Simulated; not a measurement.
Crystal: SnS.

```
Sn S
1.0
     0.00000    2.90000    2.90000
     2.90000    0.00000    2.90000
     2.90000    2.90000    0.00000
Sn S
1 1
Cartesian
  2.9000 2.9000 2.9000
  0.0000 0.0000 0.0000
```

Measurements of this composition are mostly on another form, of space group No. 62.

Below is the output of the program for this cell. Logs are shortened: lines on timing, memory, paths and dates and some standing lists are left out, and cuts for length are marked.

```text
Warning: RAYON_NUM_THREADS=2 ignored (pool sized by the plan → 2); use --threads N
Engine: dft, x86_64-unknown-linux-gnu
Pseudopotentials: kind: paw
Pseudopotential: Sn, paw, valence charge 14, recommended cutoff 420 eV (normal), Sn.paw
Pseudopotential: S, paw, valence charge 6, recommended cutoff 420 eV (normal), S.paw
Functional definition: PBE
  parameter kappa = 0.804
  parameter beta = 0.06672455060314922
  exchange = pbe_x(kappa = kappa, mu = beta*pi^2/3)
  correlation = pbe_c(beta = beta)
Crystal: 2 atoms, lattice volume = 48.778 Å³
Basis set: ecut = 420 eV, 941 PW (Γ), exchange–correlation on 60×60×60 points (8 copies of the dense FFT grid, shifted against one another)
Bands: 14, of which v1, the nominal top of the filled ones, is band 10 counted from 1 (9 counted from 0)
Symmetry: 48 space group operations
Space group: Fm-3m (ITA 225), of the structure as read, at distance tolerance 3.7e-5 Å
k-points: 29 of 512
Non-local potential: Sn, projectors of the file, l = 0: 2, l = 1: 2, l = 2: 2, l = 3: 2
Non-local potential: S, projectors of the file, l = 0: 2, l = 1: 2, l = 2: 2
PAW form: soft (Blöchl's): semilocal exchange-correlation on the pseudo side does not see the compensation charge
PAW one-centre angular grid: Sn, 590 points (default); XC on 64 Gauss nodes
PAW one-centre angular grid: S, 110 points (default); XC on 64 Gauss nodes
Initial density: superposition of atomic densities (neutral atoms: chi_scale 0, normalization atom), corrected by the library's trained network
Initial wavefunctions: pseudopotential atomic-orbital guess
Functional: x = pbe(κ = 0.804, μ = 0.2195149727645171), c = pbe(β = 0.06672455060314922)
SCF iter   1: F=—  HF=-6927.098958 eV  |F-HF|=—  |Δ(HF+E_count)|=         —  Δρ=5.27e-4  dr2=8.71e-5  ethr=1.77e-3  ⟨swp⟩=6.0  Hψ=2392  notcnv=0
preconditioner: auto → none  [insulator: Δε(μ)=0.633 eV  Ē_g=17.586 eV  σ=0.025 eV  W_gap=1.00  n_scr=14 (ndim 8)  ℏωp=23.8 eV  f_vac=0.000  D(μ)=0.00/eV (n_scr^D=0)  ε∞_Penn≈2.8]
SCF iter   2: F=—  HF=-6927.097654 eV  |F-HF|=—  |Δ(HF+E_count)|=   1.30e-3  Δρ=3.85e-4  dr2=6.07e-5  ethr=4.35e-7  ⟨swp⟩=3.0  Hψ=1035  notcnv=0
SCF iter   3: F=—  HF=-6927.097662 eV  |F-HF|=—  |Δ(HF+E_count)|=   8.51e-6  Δρ=1.62e-4  dr2=1.02e-5  ethr=3.03e-7  ⟨swp⟩=2.0  Hψ=659  notcnv=0
SCF iter   4: F=—  HF=-6927.097677 eV  |F-HF|=—  |Δ(HF+E_count)|=   1.50e-5  Δρ=5.94e-5  dr2=1.72e-6  ethr=5.11e-8  ⟨swp⟩=2.0  Hψ=696  notcnv=0
SCF iter   5: F=—  HF=-6927.097676 eV  |F-HF|=—  |Δ(HF+E_count)|=   1.07e-6  Δρ=1.75e-5  dr2=1.68e-7  ethr=8.61e-9  ⟨swp⟩=2.1  Hψ=606  notcnv=0
SCF iter   6: F=-6927.097676 eV  HF=-6927.097676 eV  |F-HF|=2.50e-8  |Δ(HF+E_count)|=   1.05e-7  Δρ=5.97e-6  dr2=1.98e-8  ethr=5.00e-10  ⟨swp⟩=8.6  Hψ=2634  notcnv=0
SCF 1 converged in 6 iterations: F = -6927.097676 eV  dr2 = 1.98e-8
  greatest PAW one-centre occupation: 0.992 electrons in one spin orbital (limit 2), on the Sn atom at site 0 (counted from 0), in its partial waves of l = 2
SCF converged after 6 iterations
Free energy (F): -6927.097676 eV
Harris-Foulkes:  -6927.097676 eV  (|F-HF|=2.50e-8)
Internal energy: -6927.097676 eV  (E = F + TS)
E sigma→0 (E₀):  -6927.097676 eV
Fermi energy:    8.998511 eV
--- Per-component energies (eV) ---
  E_band       = -100.815756
  E_kinetic    = 291.125557
  E_local      = -1056.373867  (includes V_loc(G=0)·N_el)
  E_nonlocal   = -4.355763
  E_hartree    = 603.190389
  E_xc         = -480.567719
  E_vxc        = -184.141575  (∫ρ·V_xc dr)
  E_paw        = -4732.448429  (= ΣΔE_a)
  E_vpaw       = -353.444059  (= ΣTr[D̂ρ^β])
  E_aug_tail   = 0.000001  (compensation charges beyond the density's cutoff)
  E_ewald      = -1547.667846
  E_smearing   = -0.000000  (= −TS)
  E_closure    = -0.000000  (closes the sum)
  Σ components = -6927.097676   (vs F -6927.097676, Δ=0.00e0)
--- Forces (eV/Å), atoms counted from 1 ---
  atom   1  Sn     0.00000000    -0.00000000     0.00000000
  atom   2  S     -0.00000000     0.00000000    -0.00000000
  max |Σ_I F_I| component: 5.27e-29 eV/Å
--- Stress (GPa, compression-positive) ---
        1.301197       0.000000       0.000000
        0.000000       1.301197      -0.000000
        0.000000       0.000000       1.301197
  P = ⅓ Tr σ = 1.3012 GPa (13.012 kbar)
--- Band table (eV; the first three rows and the last of 29) ---
  k-point 0: bands = ["-12.9798", "-12.9798", "-12.9798", "-12.9711", "-12.9711", "-5.3480", "3.8504", "6.0701", "6.0701", "6.0701", "13.4961", "13.4961", "13.4961", "14.6020"]
  k-point 1: bands = ["-12.9793", "-12.9783", "-12.9783", "-12.9713", "-12.9713", "-5.2222", "3.1242", "6.0885", "6.0885", "6.6781", "12.4080", "12.6123", "12.6123", "14.7853"]
  k-point 2: bands = ["-12.9793", "-12.9793", "-12.9781", "-12.9672", "-12.9672", "-4.8794", "1.8925", "6.1488", "6.1488", "7.5784", "10.9726", "11.3565", "11.3565", "15.0981"]
  k-point 28: bands = ["-12.9977", "-12.9720", "-12.9720", "-12.9688", "-12.9535", "-3.8645", "1.7168", "3.6050", "3.6050", "7.6000", "10.4288", "13.1008", "13.1008", "16.3269"]
```

Question: Write the input and the command behind it.

Answer: Single point with PBE, no spin polarisation. The files as run (others can give the same):

input.yaml
```yaml
crystal:
  lattice:
    - [0.0, 2.9, 2.9]
    - [2.9, 0.0, 2.9]
    - [2.9, 2.9, 0.0]
  atoms:
    - { symbol: Sn, position: [0.5, 0.5, 0.5] }
    - { symbol: S, position: [0.0, 0.0, 0.0] }
hamiltonian:
  xc: pbe
  pseudopotentials: { kind: paw }
kpoints:
  mp_grid: { grid: [8, 8, 8] }
scf:
  occupations: { method: gaussian, width: 0.025 }
output:
  forces: true
  stress: true
  eigenvalues: true
  write_density: true
  write_potential: true
  elf: true
  volumetric_format: npy
```

Potentials or basis: built-in PAW.
Command:
```console
$ dft run input.yaml --threads 2 --pin off --max-ram 5632MiB --backend cpu --events-out ev --progress --plain --runs-dir out
```

Caveat: spin-orbit coupling is left out, which moves the levels of the heavy elements.

Cost: the PBE single point behind this (2 atoms in its input) needed 0.55 s of wall time on 2 threads of Intel Xeon 6975P-C (Granite Rapids), with a peak memory of 0.35 GiB. The host was shared with other jobs. The program was a development build.
